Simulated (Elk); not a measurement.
Convergence of Na

```yaml
crystal:
  lattice:
    - [-2.10403, 2.10403, 2.10403]
    - [2.10403, -2.10403, 2.10403]
    - [2.10403, 2.10403, -2.10403]
  atoms:
    - { symbol: Na, position: [0.00000, 0.00000, 0.00000] }
```

Structure from Materials Project entry mp-127 (possibly hypothetical), not relaxed further.

Sphere radii of the base run: Na 2.20 bohr.

The calculation used DFT, PBE, all-electron APW+lo, Dirac cores, scalar-relativistic bands (Elk 11.2.3 with local patches).

Sampling and basis: a Γ-centred 11×11×11 k mesh, Fermi–Dirac smearing of 0.0544 eV, R·Kmax = 8 on the mean sphere radius, lmax = 10, no spin polarisation; Elk's stock basis has no local orbital for empty d or f shells, so empty levels can lie too high; no run of a second program bears this one out, and levels, gaps and moments can depend on Elk's basis and start. One setting is then changed at a time.

```
    rgkmax  free energy less the base's (meV/atom)  Na 1s below the Fermi level (eV)  charge in the sphere of Na (e)  loops  basis size at Γ
8.0 (base)                                     0.0                           1029.91                          10.042     14              212
         9                                       ?                           1029.91                          10.042     14              332
       6.5                                       ?                           1029.88                          10.041     13               98
```

Problem. Give the missing entry: row "9", column "free energy less the base's (meV/atom)".

Solution. -5.6.

Problem. Fill in "free energy less the base's (meV/atom)" for the row "6.5".

Solution. 60.0.

Time and hardware: 3 timed runs behind this needed 9.9 to 15 s of wall time each, on one thread of Intel Xeon Platinum 8559C (Emerald Rapids), where recorded. Some hosts were shared with other jobs, which can slow a run.
